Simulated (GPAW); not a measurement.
Nb2AsC:

```
CELL_PARAMETERS angstrom
3.35724 0.00000 0.00000
-1.67862 2.90746 0.00000
0.00000 0.00000 11.93196
ATOMIC_POSITIONS crystal
Nb 0.33333 0.66667 0.09467
Nb 0.66667 0.33333 0.59467
Nb 0.66667 0.33333 0.90533
Nb 0.33333 0.66667 0.40533
As 0.33333 0.66667 0.75000
As 0.66667 0.33333 0.25000
C 0.00000 0.00000 0.00000
C 0.00000 0.00000 0.50000
```

The cell comes from a database or a generator and needn't be the stable form of this composition.

Base run:

```yaml
Program: GPAW 26.7.0
Functional: LDA
Potentials_or_basis: the program's PAW data sets (release 1.2.1) made for this functional
Cutoff: 800 eV
Basis: pw
k_mesh: 9 × 9 × 3
Occupations: gaussian, width 0.05 eV
Spin: no spin polarisation
```

Its results: band gap on the k mesh none (metal or under the smearing width); pressure -12.7 GPa; largest force 0.535 eV/Å.

Q: The run is repeated on the same cell with these changes: functional from LDA to PBE; potentials or basis from the program's PAW data sets (release 1.2.1) made for this functional to GPAW PAW data sets (gpaw-data 1.2.1). What comes out?

A: Band gap on the k mesh none (metal or under the smearing width); pressure -2.6 GPa; largest force 0.348 eV/Å.

Wall times with 8 atoms in the input: LDA single point, 4.5 min; PBE single point, 5 min. They ran on one thread of Intel Xeon Platinum 8259CL (Skylake/Cascade Lake). The times give a sense of scale, and aren't a controlled comparison. The hosts were shared, so the times are rough.
